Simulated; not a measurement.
## Sr: pressure and energy less free atoms against volume per atom

Periodic Kohn-Sham DFT of a crystal at fixed atoms; pressure and stress are positive in compression; the energy is the free energy less that of spherical unpolarised free atoms; site moments are those in the method's own spheres, positive along +z. The results are calculated, by an electronic-structure code.

Cell of the first row (space group Im-3m, No. 229):
```
Sr
1.0
     -2.3759     2.3759     2.3759
      2.3759    -2.3759     2.3759
      2.3759     2.3759    -2.3759
Sr
1
Direct
  0.00000 0.00000 0.00000
```

Settings of every row: method all-electron LAPW; functional PBE; relativity scalar; k mesh 12x12x12; filling fermi-dirac; smearing width 0.05 eV; basis error target 0.25 meV/atom; nucleus gaussian.

Atom start moment: 0 on all atoms.

Limits: the cell was measured well above room temperature.

```
row  volume per atom (Å³)  pressure (GPa)  energy less free atoms (eV/atom)
  1                53.648            0.05                           -1.6111
  2                55.331          -0.292                           -1.6098
  3                57.042          -0.591                           -1.6051
  4                58.753               ?                                 ?
  5                60.465           -1.07                           -1.5871
```

Question: what pressure and energy less free atoms should row 4 give?

Worked fit of pressure. Take u = (V_r/V)^(2/3) − 1 with V_r = 56.187 Å³ an atom, which is twice the finite (Eulerian) strain; such expansions in the strain, on which the Birch-Murnaghan equation of state is built, carry the rest volume and the bulk modulus. The shown rows have u = 0.03131, 0.01029, -0.01002, -0.04774. Least squares give pressure = −0.4471 + 14.753 × u + 35.76 × u² GPa; a straight line predicts inner rows, each left out in turn, worse (root mean square 0.035 against 0.00094 GPa). All shown rows lie on it to the printed digit. The pressure vanishes at u = 0.0284, or V = 53.88 Å³ an atom, and there the bulk modulus at fixed shape and fractions is B = −V dP/dV = (2/3)(1 + u) dP/du = 11.5 GPa. The withheld row has u = -0.02933, so the fit gives −0.4471 + 14.753 × (-0.02933) + 35.76 × (-0.02933)² = -0.849 GPa.

The calculation gave -0.848 GPa. The fit lies 0.001 GPa (0.089 % of the column's range) below it, one unit of the last digit.

Worked fit of energy less free atoms. Take u = (V_r/V)^(2/3) − 1 with V_r = 56.187 Å³ an atom, which is twice the finite (Eulerian) strain; such expansions in the strain, on which the Birch-Murnaghan equation of state is built, carry the rest volume and the bulk modulus. The shown rows have u = 0.03131, 0.01029, -0.01002, -0.04774. Least squares give energy less free atoms = −1.60785 − 0.2346 × u + 4.19 × u² eV/atom; a straight line predicts inner rows, each left out in turn, worse (root mean square 0.0041 against 4.8e-05 eV/atom). All shown rows lie on it to the printed digit. Its lowest point lies at u = 0.0280, or V = 53.91 Å³ an atom, and the curvature there gives the bulk modulus at fixed shape and fractions, B = (4/9)(1 + u)² E″(u)/V = 11.7 GPa. The withheld row has u = -0.02933, so the fit gives −1.60785 − 0.2346 × (-0.02933) + 4.19 × (-0.02933)² = -1.5974 eV/atom.

The calculation gave -1.5973 eV/atom. The fit lies 0.0001 eV/atom (0.42 % of the column's range) below it, one unit of the last digit.

Run times: 5 timed runs behind this needed 4.4 to 6.8 s of wall time each (median 4.5 s), on one thread of AMD EPYC 7R43 (Zen 3). Launch command: `dft run input.yaml --threads 1 --pin off --max-ram 2048MiB --backend cpu --events-out ev --progress --plain --runs-dir out`. The hosts were shared with other jobs. The program was a development build.
